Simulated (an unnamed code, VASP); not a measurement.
One calculation of V, two programs

File INCAR:

```
ALGO = Fast
EDIFF = 1E-7
ENCUT = 520
GGA = PE
ISIF = 2
ISMEAR = 0
LASPH = T
LCHARG = F
LREAL = F
LWAVE = F
NBANDS = 20
NELM = 100
PREC = Accurate
SIGMA = 0.1
```

The input KPOINTS:

```
k-points
0
Gamma
  16 16 12
```

Contents of POSCAR:

```
V
1.0
    1.9846094880      1.9846094880      0.0000000000
   -1.9846094880      1.9846094880      0.0000000000
    0.0000000000      0.0000000000      3.9692189761
V
2
Direct
    0.0000000000      0.0000000000      0.0000000000
    0.5000000000      0.5000000000      0.5000000000
```

Input for the unnamed code:

```yaml
crystal:
  lattice:
    - [1.984609488, 1.984609488, 0.0]
    - [-1.984609488, 1.984609488, 0.0]
    - [0.0, 0.0, 3.9692189761]
  atoms:
    - { symbol: V, position: [0.0, 0.0, 0.0] }
    - { symbol: V, position: [0.5, 0.5, 0.5] }
basis:
  ecutwfc: 420
kpoints:
  mp_grid: { grid: [16, 16, 12] }
hamiltonian:
  xc: pbe
scf:
  occupations: { method: gaussian, width: 0.1 }
output:
  forces: true
  stress: true
  eigenvalues: true
```

Change from the starting cell: equal strain along all axes, cell held, atoms relaxed: +4.0 %.

Alike in both runs: task single point; functional PBE; k mesh 16 × 16 × 12; occupations gaussian, width 0.1 eV; no spin polarisation.

|  | VASP | unnamed code |
| --- | --- | --- |
| version | VASP 6.6.1 | unnamed code |
| potentials or method | VASP PAW PBE potentials, release 64 (V_sv) | scalar-relativistic, plane waves, PAW |
| plane-wave cutoff (eV) | 520 | 420 |
| valence electrons in the cell | 26 | 26 |

```csv
,VASP,unnamed code,unnamed code less VASP
gap on the k mesh at the Fermi level (eV),none,none,-
pressure (GPa),-16.3,-16.5,-0.17
```

A gap of «none» marks a metal or a gap that the smearing closes.

Caveats: so large a pressure means that the cell lies far from this level's equilibrium, or that cutoff or potentials fall short (VASP); the run breaks the cell's symmetry a little (VASP).

Cost of the runs:

- unnamed code: 17 s of wall time on 1 thread (processor not recorded), started by `dft run input.yaml --threads 1 --pin off --max-ram 1331MiB --backend cpu --events-out ev --progress --plain --runs-dir out`.

Each time is that of a single run on a shared host, so it is rough. A run may also have computed things that aren't shown. The unnamed code was a development build.
